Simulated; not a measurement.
Relaxing ZnNi

Level of theory: DFT r2SCAN, scalar-relativistic, plane waves, PAW. (500 eV cutoff, 16×16×16 k-mesh, Gaussian smearing of 0.10 eV, collinear spin)

What was changed: relaxed at 40 GPa.

With moments and this functional the run may sit in a state above the lowest one.

Other phases may be more stable at this pressure.

Command:

```bash
dft run input.yaml --threads 1 --pin off --max-ram 2560MiB --backend cpu --events-out ev --progress --plain --runs-dir out
```

Input:

```yaml
crystal:
  lattice:
    - [2.6944547351, 0.0, 0.0]
    - [0.0, 2.6944547351, 0.0]
    - [0.0, 0.0, 2.6944547351]
  atoms:
    - { symbol: Zn, position: [0.5, 0.5, 0.5] }
    - { symbol: Ni, position: [0.0, 0.0, 0.0], spin: 0.23 }
basis:
  ecutwfc: 500
kpoints:
  mp_grid: { grid: [16, 16, 16] }
hamiltonian:
  xc: r2scan
scf:
  occupations: { method: gaussian, width: 0.1 }
output:
  forces: true
  stress: true
  eigenvalues: true
  populations: true
magnetization:
  spin_polarized: true
relax:
  adjacent_minimum: "off"
  f_tol: 0.008
  max_steps: 50
  cell: { stress_tol: 0.08, p_target: 40.0 }
```

F is the free energy. Steps run on the plane waves of an earlier cell, but the last one, and at times one on the way, on a freshly chosen basis, so a repeated geometry can differ a little in energy. The relaxation lowers the enthalpy F + PV at the target pressure, so F itself can rise.

Steps:

```json
{"step": "1", "F − F(1) (eV)": "0.0000", "largest force component (eV/Å)": "0.000", "V (Å³/atom)": "9.781", "P (GPa)": "42.38"}
{"step": "2", "F − F(1) (eV)": "-0.0210", "largest force component (eV/Å)": "0.000", "V (Å³/atom)": "9.821", "P (GPa)": "40.93"}
{"step": "3", "F − F(1) (eV)": "-0.0341", "largest force component (eV/Å)": "0.000", "V (Å³/atom)": "9.848", "P (GPa)": "40.01"}
{"step": "4", "F − F(1) (eV)": "-0.0342", "largest force component (eV/Å)": "0.000", "V (Å³/atom)": "9.848", "P (GPa)": "40.02"}
```

Relaxed structure:

```xyz
2
Lattice="2.7006 0.0000 0.0000 0.0000 2.7006 0.0000 0.0000 0.0000 2.7006" Properties=species:S:1:pos:R:3 pbc="T T T"
Zn    1.3503    1.3503    1.3503
Ni    0.0000    0.0000    0.0000
```

The structure is cubic, space group Pm-3m (No. 221). The conventional cell has a = 2.701 Å, b = 2.701 Å, c = 2.701 Å, α = 90.00°, β = 90.00°, γ = 90.00°. Zn (site symmetry m-3m) is surrounded by 8 Ni at 2.34 Å. Ni (site symmetry m-3m) is surrounded by 8 Zn at 2.34 Å.

The run converged. The run took 2.1 min on 1 thread of Arm Neoverse V1 (shared host), peak memory 0.48 GiB.